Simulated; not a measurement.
# Where the states of SrSi lie

```cif
data_structure
_symmetry_space_group_name_H-M 'P 1'
_symmetry_Int_Tables_number 1
_cell_length_a 6.1530
_cell_length_b 6.1530
_cell_length_c 4.0558
_cell_angle_alpha 90.000
_cell_angle_beta 90.000
_cell_angle_gamma 133.793
_cell_volume 110.84
loop_
_atom_site_label
_atom_site_type_symbol
_atom_site_fract_x
_atom_site_fract_y
_atom_site_fract_z
_atom_site_occupancy
Sr1 Sr 0.36129 0.63871 0.75000 1
Sr2 Sr 0.63871 0.36129 0.25000 1
Si1 Si 0.06371 0.93629 0.75000 1
Si2 Si 0.93629 0.06371 0.25000 1
```

The runs use the primitive cell with vectors (2.414, -5.660, 0.000), (2.414, 5.660, 0.000), (0.000, 0.000, 4.056) Å, to which the k mesh refers.

The cell is the one relaxed in the Materials Project (mp-2661), not relaxed further here; entries there can be hypothetical.

Method: DFT, r2SCAN, all-electron LAPW, scalar-relativistic.

The runs use a Γ-centred 8×8×8 k mesh, Fermi–Dirac smearing of 0.03 eV, basis error target 1 meV/atom, no spin polarisation.

States per eV and cell, averaged over 0.4 eV, from -5.8 to 2.8 eV, with energies (bin centres) from the Fermi level; empty bins are left out. 

```json
{"E (eV)": "-5.7", "total": "1.26"}
{"E (eV)": "-5.3", "total": "0.59"}
{"E (eV)": "-4.1", "total": "0.37"}
{"E (eV)": "-3.7", "total": "2.01"}
{"E (eV)": "-3.3", "total": "2.03"}
{"E (eV)": "-2.9", "total": "3.08"}
{"E (eV)": "-2.5", "total": "2.22"}
{"E (eV)": "-2.1", "total": "1.63"}
{"E (eV)": "-1.7", "total": "3.67"}
{"E (eV)": "-1.3", "total": "1.90"}
{"E (eV)": "-0.9", "total": "1.57"}
{"E (eV)": "-0.5", "total": "0.87"}
{"E (eV)": "-0.1", "total": "0.89"}
{"E (eV)": "0.3", "total": "2.31"}
{"E (eV)": "0.7", "total": "2.73"}
{"E (eV)": "1.1", "total": "2.49"}
{"E (eV)": "1.5", "total": "2.06"}
{"E (eV)": "1.9", "total": "2.00"}
{"E (eV)": "2.3", "total": "2.23"}
{"E (eV)": "2.7", "total": "3.52"}
```

The run behind this (4 atoms in its input) needed 79 s of wall time on one thread (processor not recorded). The program was a development build.
